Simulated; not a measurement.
In3GaN4 (P3m1), symmetry broken, then relaxed

Theory: DFT PBEsol, scalar-relativistic, plane waves, PAW. The runs took a 420 eV cutoff, a Γ-centred 12×12×4 mesh and Gaussian smearing (0.15 eV). No spin polarisation. Energies are free energies at this smearing, counted from the undisturbed cell; pressure is positive in compression.

The starting cell (relaxed at this level; it needn't be the usual structure):

```
In Ga N
1.0
     3.44675    0.00000    0.00000
    -1.72337    2.98497    0.00000
     0.00000    0.00000   11.23484
In Ga N
3 1 4
Direct
  0.00000 0.00000 0.74934
  0.33333 0.66667 0.00865
  0.33333 0.66667 0.48983
  0.00000 0.00000 0.24688
  0.00000 0.00000 0.07510
  0.00000 0.00000 0.55781
  0.33333 0.66667 0.29610
  0.33333 0.66667 0.81709
```

The atoms are displaced (Å, in the unstrained cell):

| atom | ux | uy | uz |
| --- | --- | --- | --- |
| In1 | -0.109 | 0.122 | 0.091 |
| In2 | -0.109 | 0.122 | 0.091 |
| In3 | -0.109 | 0.122 | 0.091 |
| Ga4 | 0.066 | -0.073 | -0.055 |
| N5 | 0.066 | -0.073 | -0.055 |
| N6 | 0.066 | -0.073 | -0.055 |
| N7 | 0.066 | -0.073 | -0.055 |
| N8 | 0.066 | -0.073 | -0.055 |

Cell and atoms are then relaxed.

Does the relaxation return to the undisturbed structure?

Yes (up to a choice of domain or origin): same space group and volume, and an energy 0.0 meV/atom from it. The disturbance itself cost 253.8 meV/atom. The final space group reads P3m1 (tolerance 0.05 Å) and the volume changes by 0.00 %.

Final structure:

```
CELL_PARAMETERS angstrom
3.44681 -0.00002 0.00000
-1.72342 2.98504 0.00000
-0.00001 0.00001 11.23442
ATOMIC_POSITIONS crystal
In 0.00000 0.00000 0.74934
In 0.33333 0.66667 0.00867
In 0.33333 0.66667 0.48981
Ga 0.99999 0.00000 0.24688
N 0.00001 0.00000 0.07510
N 0.00000 0.00000 0.55781
N 0.33334 0.66667 0.29608
N 0.33333 0.66667 0.81710
```

The relaxation, step by step (energy from the first step; small jumps at an unchanged geometry come where the plane waves are selected anew for the new cell):

```csv
step,ΔE (meV/atom),largest force component (eV/Å),pressure (GPa)
1,0.0,4.877,7.57
2,-202.8,1.588,3.90
3,-250.4,0.274,-1.35
4,-253.7,0.064,0.11
5,-253.8,0.020,0.02
6,-253.8,0.003,0.00
7,-253.8,0.003,0.00
```

Cost: 3 runs of about 21 core-minutes in all, on Arm Neoverse V2 (shared hosts).